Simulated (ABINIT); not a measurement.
MnPt:

```
Pt Mn
1.0
     2.83000    0.00000    0.00000
     0.00000    2.83000    0.00000
     0.00000    0.00000    3.66000
Pt Mn
1 1
Direct
  0.50000 0.50000 0.50000
  0.00000 0.00000 0.00000
```

Base run:

| Item | Value |
| --- | --- |
| Program | ABINIT 10.8.3 (patched build) |
| Functional | WC |
| Potentials or basis | JTH PAW PBE v2.0 |
| Cutoff | 844 eV |
| k mesh | 9 × 9 × 7 |
| Occupations | fermi-dirac, width 0.05 eV |
| Spin | collinear spin, ferromagnetic start |
| Starting moments | [0.0, 4.0] μB |

Its results: band gap on the k mesh none (metal or under the smearing width); pressure -2.3 GPa; net moment 4.14 μB per cell; site moments Pt +0.35; Mn +3.61 μB.

Q: The run is repeated on the same cell with these changes: functional from WC to PW91. What comes out?

A: Band gap on the k mesh none (metal or under the smearing width); pressure 4.9 GPa; net moment 4.16 μB per cell; site moments Pt +0.35; Mn +3.64 μB.

PW91 binds less tightly than WC, so the same cell stands under more pressure.

Caveats: the PAW data sets were made with another functional, which shifts forces and pressure a little.

Wall time of the runs with 2 atoms in the input: WC single point, 4 min; PW91 single point, 4.9 min. They ran on one thread of Arm Neoverse V1. Launch command: `abinit run.abi > log 2>&1`. This isn't a like-for-like benchmark. The hosts were shared, so the times are rough.
